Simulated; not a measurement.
The system is MnGa4.

```
CELL_PARAMETERS angstrom
-2.77186 2.77186 2.77186
2.77186 -2.77186 2.77186
2.77186 2.77186 -2.77186
ATOMIC_POSITIONS crystal
Ga 0.50000 0.50000 0.50000
Ga 0.50000 0.00000 0.00000
Ga 0.00000 0.50000 0.00000
Ga 0.00000 0.00000 0.50000
Mn 0.00000 0.00000 0.00000
```

The cell is a database's computed one.

- Program: an electronic-structure code
- Task: single point
- Functional: PBE
- Potentials or basis: built-in PAW
- Cutoff: 420 eV (not typed: the program's choice for these potentials)
- k mesh: 7 × 7 × 7
- Occupations: fermi-dirac, width 0.05 eV
- Spin: collinear spin, ferromagnetic start
- Starting moments: [0.0, 0.0, 0.0, 0.0, 4.0] μB

On this cell: pressure 2.8 GPa; largest force zero by symmetry; net moment 0.57 μB per cell; site moments Ga -0.01; Mn +0.63 μB; band gap on the k mesh none (metal or under the smearing width).

The same run follows on a disturbed copy (atoms moved at random, drawn with an rms of 0.05 Å):

```xyz
5
Lattice="-2.7719 2.7719 2.7719 2.7719 -2.7719 2.7719 2.7719 2.7719 -2.7719" Properties=species:S:1:pos:R:3 pbc="T T T"
Ga    1.3725    1.4015    1.4385
Ga   -1.4786    1.4159    1.3452
Ga    1.3690   -1.4091    1.4101
Ga    1.3955    1.3921   -1.3792
Mn   -0.0142   -0.0250    0.0420
```

**Question.** What does the disturbed cell give?

**Answer.** The energy (extrapolated to zero smearing) moves by +11.3 meV/atom; pressure 3.1 GPa; largest force 0.787 eV/Å; net moment 0.57 μB per cell; site moments Ga -0.01; Mn +0.63 μB; band gap on the k mesh none (metal or under the smearing width).

Forces in eV/Å, atoms in the order of the input:
```
Ga  -0.431 -0.375 -0.335
Ga   0.498 -0.259  0.110
Ga   0.131  0.119 -0.114
Ga  -0.341 -0.240  0.508
Mn   0.143  0.755 -0.168
```

Stress tensor (GPa, compression positive):
```
 3.10  0.14 -0.14
 0.14  2.96 -0.02
-0.14 -0.02  3.11
```

Caveats: the moment fell far below its start of 4 μB, so a state of higher moment may lie lower in energy.

Timing: of two timed runs behind this (PBE single point; inputs of 5 atoms), the shorter took 6.9 s of wall time and the longer 1.8 min, on 2 threads of Arm Neoverse V2. Launch command: `dft run input.yaml --threads 2 --pin off --max-ram 5120MiB --backend cpu --events-out ev --progress --plain --runs-dir out`. The hosts were shared, and the program was a development build.
